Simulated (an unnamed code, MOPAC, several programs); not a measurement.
**Ba2LaNbO6 (C2/m) from semi-empirical methods to plane-wave DFT**

Ba2LaNbO6 (from a published structure), relaxed with r2SCAN in the unnamed code, was computed with several methods. The symmetry is C2/m (No. 12, monoclinic); conventional cell a = 10.528 Å, b = 6.092 Å, c = 6.171 Å, β = 125.1°, 16.19 Å³ an atom. Around Ba lie 12 O at 2.69–3.49 Å; around La lie 6 O at 2.39 Å; around Nb lie 6 O at 2.00–2.01 Å; around O lie 1 Nb at 2.00 Å and 1 La at 2.39 Å and 4 Ba at 2.69–3.49 Å; around O lie 1 Nb at 2.01 Å and 1 La at 2.39 Å and 4 Ba at 2.78–3.39 Å. Spin-unpolarised calculation; the starting structure is a published one, and the numbers are computed.

```cif
data_structure
_symmetry_space_group_name_H-M 'C2/m'
_symmetry_Int_Tables_number 12
_cell_length_a 10.5282
_cell_length_b 6.0924
_cell_length_c 6.1708
_cell_angle_alpha 90.000
_cell_angle_beta 125.124
_cell_angle_gamma 90.000
_cell_volume 323.74
loop_
_atom_site_label
_atom_site_type_symbol
_atom_site_symmetry_multiplicity
_atom_site_Wyckoff_symbol
_atom_site_fract_x
_atom_site_fract_y
_atom_site_fract_z
_atom_site_occupancy
Ba1 Ba 4 i 0.74778 0.50000 0.74059 1
La1 La 2 a 0.00000 0.00000 0.00000 1
Nb1 Nb 2 d 0.50000 0.00000 0.50000 1
O1 O 4 i 0.27376 0.00000 0.20121 1
O2 O 8 j 0.54023 0.76868 0.31527 1
```

Gaps and times are for a single point on this cell; volume and bulk modulus come from each method's own relaxation or energy curve at fixed shape, which is too stiff where a cell has free coordinates or axes. Times are rough, from shared hosts (Arm Neoverse V2), and each method has its own mesh and cell size. A double dagger marks a value from a curve with shape and coordinates held. PM6 (MOPAC): levels, charges or heat of formation failed a check of plausibility, so no values are given. PM6 (MOPAC), PM7 (MOPAC) treat a cluster of cells at its zone centre, which samples few k points: where these miss a band edge, the gap comes out too large for that reason alone. Gaps from k meshes are read at a limited set of points (mesh, symmetry points, PBE's band edges), so each method's own least gap may be somewhat smaller. xTB and the PM methods were fitted mostly to molecules, and can miss a solid's gap by electronvolts. d marks a direct gap, i an indirect one (no mark: not told apart), a dash a value that wasn't computed or didn't pass its checks.

```csv
method,kind,gap (eV),own volume (Å³/atom),bulk modulus (GPa),atoms computed,processor time
"light PBE (260 eV, its own mesh)",light plane-wave,3.16 i,–,–,10,3.8 s
PM7 (MOPAC),semi-empirical,2.81,–,–,80,–
PBE,semilocal,3.17 i,16.42,131‡,10,45 s
PM6 (MOPAC),semi-empirical,–,–,–,80,–
r2SCAN,semilocal,3.60 i,16.19,143‡,10,92 s
```

Against r2SCAN (3.60 eV) the nearest gap at the points sampled is that of PBE (-0.43 eV) and the farthest that of PM7 (MOPAC) (-0.78 eV). r2SCAN is only a yardstick of convenience: semilocal gaps usually lie below measured ones, which GLLB-SC and hybrids aim to mend.

Runs without a result: GFN1-xTB (tblite) (single point), GFN2-xTB (tblite) (single point), GLLB-SC (GPAW) (single point).

Spin-orbit coupling is left out.
